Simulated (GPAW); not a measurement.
Zn: equation of state with LDA

Zn:

```
Zn
1.0
     0.00000    1.96478    1.96478
     1.96478    0.00000    1.96478
     1.96478    1.96478    0.00000
Zn
1
Direct
  0.00000 0.00000 0.00000
```

This isn't the form of Zn at room conditions, which is hcp.

| Property | Result |
| --- | --- |
| Program | GPAW 26.7.0 |
| Task | equation of state |
| Functional | LDA |
| Potentials or basis | the program's PAW data sets (release 1.2.1) made for this functional |
| Cutoff | 600 eV |
| Basis | pw |
| k mesh | 12 × 12 × 12 |
| Occupations | fermi-dirac, width 0.05 eV |
| Spin | no spin polarisation |
| Maxiter | 150 |
| Eos scales | [0.94, 0.96, 0.98, 1.0, 1.02, 1.04, 1.06] |

The equilibrium volume is 13.42 Å³/atom (rough: see the caveat). The bulk modulus is 101 GPa (rough).

Energy against volume, from the lowest point:
| volume (Å³/atom) | energy (meV/atom) |
| --- | --- |
| 14.259 | 0.00 |
| 14.563 | 11.14 |
| 14.866 | 24.77 |
| 15.169 | 40.54 |
| 15.473 | 58.16 |
| 15.776 | 77.36 |
| 16.080 | 97.89 |

Wall time 53 s on 1 thread of Arm Neoverse V2, on a shared host, peak memory 0.18 GiB.

Caveat: the minimum lies near or beyond the end of the volumes run.
